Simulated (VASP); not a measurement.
Here is a VASP 6.6.1 calculation.

The input INCAR:

```
SYSTEM = AgAu
ALGO     = Fast           ! electronic algorithm
EDIFF    = 1E-6           ! SCF threshold, eV
ENCUT    = 520            ! plane-wave cutoff, eV
GGA      = PS             ! functional
ISIF     = 2              ! what is computed and relaxed
ISMEAR   = 0              ! smearing method
LASPH    = .True.         ! aspherical terms in the spheres
LCHARG   = .False.        ! write CHGCAR
LREAL    = .False.        ! projectors in reciprocal space
LWAVE    = .False.        ! write WAVECAR
NBANDS   = 18             ! bands
NELM     = 80             ! most SCF steps
PREC     = Accurate       ! precision mode
SIGMA    = 0.1            ! smearing width, eV
```

File KPOINTS:

```
k-points
0
Gamma
  18 18 10
  0 0 0
```

Contents of POSCAR:

```
AgAu
1.0
    2.9079869526      0.0000000000      0.0000000000
   -1.4539934764      2.5183905749      0.0000000000
    0.0000000000      0.0000000000      5.0761331637
Ag Au
1 1
Direct
    0.0000000000      0.0000000000      0.5000000000
    0.6666666700      0.3333333300      0.0000000000
```

Potentials or basis: VASP PAW PBE potentials, release 64 (Ag, Au).

Command:

```sh
$ cat potpaw_PBE.64/Ag/POTCAR potpaw_PBE.64/Au/POTCAR > POTCAR
$ mpirun -np 1 vasp_std > vasp.out
```

(1) Predict the band gap on the k mesh.

(2) Estimate the pressure.

Answers

(1) none (metal or under the smearing width).

(2) -10.4 GPa.

Caveat: the PAW data sets were made with another functional, which shifts forces and pressure a little.

Timing: the PBEsol single point behind this (2 atoms in its input) took 45 s (wall time) on one MPI rank of Intel Xeon 6975P-C (Granite Rapids). The host was shared, so the time is rough.
